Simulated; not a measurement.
## Quadrupolar parameters in K2ZnCl4

The cell is a COD entry (perhaps calculated rather than measured), its atoms then relaxed with PBE in this cell.

Space group Pnma (No. 62); a = 9.0460, b = 6.8820, c = 12.5790 Å.

```csv
site,Wyckoff,site symmetry,x,y,z
K1,4c,.m.,0.6213,0.7500,0.5735
K5,4c,.m.,0.4753,0.7500,0.1768
Zn,4c,.m.,0.2194,0.7500,0.5711
Cl13,8d,1,0.3301,0.0084,0.6487
Cl21,4c,.m.,0.9713,0.7500,0.5840
Cl25,4c,.m.,0.3042,0.7500,0.3997
```

One atom of each set is listed.

Method: Kohn–Sham DFT, PBE, plane waves and PAW, scalar-relativistic, 420 eV cutoff, Γ-centred 3×4×3 k-points, Fermi–Dirac smearing 0.02 eV.

V_zz is the principal component of the electric field gradient with the largest magnitude, η = (V_xx − V_yy)/V_zz and C_Q = eQV_zz/h.

K-39: I = 3/2, Q = 60.30 mb; ⁶⁷Zn: I = 5/2, Q = 122.0 mb; ³⁵Cl: I = 3/2, Q = -81.12 mb. Nuclear quadrupole moments: year-2017 set (Pyykkö).

```json
{"site": "K1", "atoms": "4", "first shell": "8 Cl at 3.17–3.61 Å", "V_zz (10²¹ V/m²)": "0.65", "η": "0.80", "C_Q (MHz)": "0.953"}
{"site": "K5", "atoms": "4", "first shell": "9 Cl at 3.13–3.67 Å", "V_zz (10²¹ V/m²)": "-1.19", "η": "0.93", "C_Q (MHz)": "-1.74"}
{"site": "Zn", "atoms": "4", "first shell": "4 Cl at 2.25–2.29 Å", "V_zz (10²¹ V/m²)": "-1.40", "η": "0.36", "C_Q (MHz)": "-4.14"}
{"site": "Cl13", "atoms": "8", "first shell": "1 Zn at 2.26 Å; also 4 K at 3.24–3.32 Å", "V_zz (10²¹ V/m²)": "10.20", "η": "0.18", "C_Q (MHz)": "-20.0"}
{"site": "Cl21", "atoms": "4", "first shell": "1 Zn at 2.25 Å; also 2 K at 3.17–3.28 Å", "V_zz (10²¹ V/m²)": "12.30", "η": "0.01", "C_Q (MHz)": "-24.1"}
{"site": "Cl25", "atoms": "4", "first shell": "1 Zn at 2.29 Å; also 2 K at 3.13–3.20 Å", "V_zz (10²¹ V/m²)": "10.36", "η": "0.07", "C_Q (MHz)": "-20.3"}
```

At Cl13, Cl21 and Cl25 V_zz points along its bond to Zn (within 6°) in each case.

Timing: the run behind this (28 atoms in its input) took 7.2 min on one thread of Arm Neoverse V2. Launch command: `dft run input.yaml --threads 1 --pin off --max-ram 3072MiB --backend cpu --events-out ev --progress --plain --runs-dir out`. The host was shared, and the program was a development build.
